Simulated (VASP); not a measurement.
# ZnO: convergence, relaxation of the cell

ZnO, P1 (no. 1), 4 atoms in the cell. PBE, relaxation of the cell; PAW potentials Zn, O (PBE set). VASP 6.6.1.

Wanted: cell lengths a, b, c within 0.2 %; volume within 0.4 %.

Cell lengths a, b, c: deviations are given in % of the longest one.

The series start from Relaxations run in a row: 2; Cutoff ENCUT (eV): 550; Force threshold EDIFFG (eV/Å): -0.01; Relaxation method: conjugate gradient, POTIM 0.5; Precision mode: Accurate. Each series keeps the choices made before it, and each single choice may use up half of a tolerance. Times cover all steps of a run.

## Relaxations run in a row

| Relaxations run in a row | Cell lengths a, b, c, largest deviation against the largest value | Volume (Å³/atom) | Time (s) |
|---|---|---|---|
| 1 | 0 % | 12.41 | 146 |
| 2 | 0 % | 12.41 | 173 |
| 3 (reference) | 0 % | 12.41 | 185 |

Chosen: 1, the loosest value from which every tighter one stays within half of the tolerance.

## Cutoff ENCUT (eV)

| Cutoff ENCUT (eV) | Cell lengths a, b, c, largest deviation against the largest value | Volume (Å³/atom) |
|---|---|---|
| 350 | 2.2 % | 11.7 |
| 400 | 0.92 % | 12.14 |
| 450 | 0.22 % | 12.35 |
| 500 | 0.0056 % | 12.41 |
| 550 | 0.019 % | 12.41 |
| 600 | 0.052 % | 12.39 |
| 700 | 0.043 % | 12.4 |
| 800 (reference) | 0 % | 12.41 |

Chosen: 500.

## Force threshold EDIFFG (eV/Å)

| Force threshold EDIFFG (eV/Å) | Cell lengths a, b, c, largest deviation against the largest value | Volume (Å³/atom) | Time (s) |
|---|---|---|---|
| -0.05 | 0.18 % | 12.4 | 53 |
| -0.02 | 0.016 % | 12.41 | 93 |
| -0.01 | 0.013 % | 12.41 | 98 |
| -0.005 | 0.016 % | 12.41 | 118 |
| -0.002 (reference) | 0 % | 12.41 | 157 |

Chosen: -0.02.

## Relaxation method

| Relaxation method | Cell lengths a, b, c, largest deviation against the largest value | Volume (Å³/atom) | Time (s) |
|---|---|---|---|
| conjugate gradient, POTIM 0.5 | 0 % | 12.41 | 93 |
| conjugate gradient, POTIM 0.2 | 0.0047 % | 12.41 | 135 |
| conjugate gradient, POTIM 1.0 | 0.042 % | 12.41 | 103 |
| quasi-Newton, POTIM 0.5 | 0.063 % | 12.41 | 65 |
| quasi-Newton, POTIM 0.5, at least 5 electronic steps | 0.063 % | 12.41 | 62 |
| velocity quench, POTIM 0.1 | 0.091 % | 12.41 | 83 |

Chosen: quasi-Newton, POTIM 0.5, at least 5 electronic steps, the fastest of those that stay within half of the tolerance.

## Precision mode

| Precision mode | Cell lengths a, b, c, largest deviation against the largest value | Volume (Å³/atom) | Time (s) |
|---|---|---|---|
| Accurate | 0 % | 12.41 | 62 |
| Normal | 0.0074 % | 12.4 | 49 |
| High | 0.0047 % | 12.4 | 60 |

Chosen: Normal; it saves 13.4 s of 62.

## All choices together

| Input | Cell lengths a, b, c, largest deviation against the largest value | Volume (Å³/atom) |
|---|---|---|
| EDIFF and PREC left to the program (naive) | 0.032 % | 12.4 |
| chosen settings | 0.07 % | 12.4 |
| reference settings throughout | 0 % | 12.41 |

The tolerance is met.

Values of the reference run: Cell lengths a, b, c: 3.287, 3.287, 5.305 Å.

## The input

INCAR.step1:
```
PREC = Normal
ENCUT = 500
EDIFF = 1E-7
ISMEAR = 0
SIGMA = 0.05
LREAL = False
LASPH = True
NELM = 100
ALGO = Normal
LWAVE = False
LCHARG = False
IBRION = 1
NSW = 60
ISIF = 3
EDIFFG = -0.02
POTIM = 0.5
KPAR = 8
NELMIN = 5
```

INCAR.step2, as INCAR.step1 but for:
```
- IBRION = 1
- NSW = 60
- ISIF = 3
- EDIFFG = -0.02
- POTIM = 0.5
- NELMIN = 5
+ NSW = 0
+ ISIF = 2
```

KPOINTS:
```
k-points
0
Gamma
  7 7 4
```

POSCAR.step1:
```
ZnO
1.0
    3.3267750000     -0.0095720000     -0.0041050000
   -1.6716770000      2.9051310000      0.0197410000
   -0.0065770000      0.0327220000      5.3310290000
Zn O
2 2
Direct
    0.6750120000      0.3362570000     -0.0006090000
    0.3246170000      0.6706210000      0.5001620000
    0.3307900000      0.6666300000      0.8786280000
    0.6695810000      0.3264920000      0.3798400000
```

POSCAR.step2:
```
ZnO
1.0
    3.2845615894      0.0035977466      0.0005945626
   -1.6390433919      2.8477422655      0.0002768374
    0.0012138187      0.0008538461      5.3015549877
Zn O
2 2
Direct
    0.6688973582      0.3338379147      0.9998031068
    0.3309707217      0.6660256570      0.4997945477
    0.3349779732      0.6680068017      0.8792066099
    0.6651539468      0.3321296266      0.3792167356
```

Commands (each step's output is kept before the next begins):
```
cat potpaw_PBE.64/Zn/POTCAR potpaw_PBE.64/O/POTCAR > POTCAR
cp INCAR.step1 INCAR
cp POSCAR.step1 POSCAR
mpirun -np 8 vasp_std > vasp.out
cp CONTCAR POSCAR
cp INCAR.step2 INCAR
cp POSCAR.step2 POSCAR
mpirun -np 8 vasp_std > vasp.out
```

The naive input happens to agree within the tolerance here, in 151 s.

Limits: the start was distorted on purpose (volume up by 6 %, random strain, atoms moved at random), so the space group given is the start's and not the crystal's.

The chosen input took VASP 6.6.1 49 s on 8 cores (Intel Xeon Platinum 8259CL @ 2.50GHz (Skylake/Cascade Lake)), a shared host.

## An input that fails: cell relaxed at a low cutoff (with PREC = Low)

It runs to its end, but against the unchanged starting input it is off by 2.8 % in the cell lengths a, b, c, 7.6 % in the volume.

Changes against the starting input:
```
(all steps)
- PREC = Accurate
- ENCUT = 550
+ PREC = Low
+ ENCUT = 350
(POSCAR.step3)
-    3.2859727162      0.0000791202     -0.0002471032
-   -1.6427968703      2.8467581833     -0.0000855417
-   -0.0001210094     -0.0006009992      5.3047166583
+    3.2015532362     -0.0054947172     -0.0016119463
+   -1.6055167571      2.7810439066      0.0061092691
+   -0.0024480905      0.0096022052      5.1570244082
-    0.6681355265      0.3340376332      0.9999781487
-    0.3318756647      0.6660685179      0.4999715476
-    0.3347379838      0.6673342275      0.8790356743
-    0.6652508250      0.3325596214      0.3790356295
+    0.6668148808      0.3327424355      0.9997283287
+    0.3328900712      0.6661815493      0.4997391132
+    0.3352858968      0.6680242980      0.8792826676
+    0.6650091511      0.3330517172      0.3792708905
```
